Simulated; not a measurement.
## WO3, one structure, two calculations

Cell: a refined structure from the COD whose atoms were relaxed with PBE, the cell held.

Space group P6/mmm (No. 191); a = 7.2980, c = 3.8990 Å, γ = 120.00°.

| site | Wyckoff | site symmetry | x | y | z |
| --- | --- | --- | --- | --- | --- |
| W | 3f | mmm | 0.5000 | 0.0000 | 0.0000 |
| O4 | 3g | mmm | 0.5000 | 0.0000 | 0.5000 |
| O7 | 6l | mm2 | 0.2116 | 0.4231 | 0.0000 |

One atom of each set is listed.

First run. Level of theory: DFT, PBE, plane waves and PAW, scalar-relativistic, 420 eV cutoff, Γ-centred 5×5×8 k-points, Fermi–Dirac smearing 0.02 eV.

| site | V_zz (10²¹ V/m²) | η |
| --- | --- | --- |
| W | 18.89 | 0.51 |
| O4 | 4.43 | 0.02 |
| O7 | 2.00 | 0.14 |

Second run. The same atoms and settings, except that spin–orbit coupling is included (fully relativistic PAW files).

Q: What does the second run give?

A: 

```json
{"site": "W", "V_zz": "18.98", "η": "0.53", "change of V_zz": "+0.09"}
{"site": "O4", "V_zz": "4.51", "η": "0.01", "change of V_zz": "+0.08"}
{"site": "O7", "V_zz": "2.09", "η": "0.14", "change of V_zz": "+0.09"}
```

The largest change of V_zz is on W, from 18.89 to 18.98. In per cent, |V_zz| changes by 0 on W, +2 to +4 on O (all sites that start above 0.5).

For the first run: At this cell the PBE pressure is 3.0 GPa (principal stresses up to 9 GPa in size), so it isn't the equilibrium cell of PBE.
For the second run: At this cell the PBE pressure is 2.7 GPa (principal stresses up to 9 GPa in size), so it isn't the equilibrium cell of PBE.

Run times: of two timed runs behind this (inputs of 12 atoms), the shorter took 7.2 s of wall time and the longer 48 s, on 4 threads of Arm Neoverse V2. Launch command: `dft run input.yaml --threads 4 --pin off --max-ram 8192MiB --backend cpu --events-out ev --progress --plain --runs-dir out`. The hosts were shared, so the times are rough. The program was a development build.
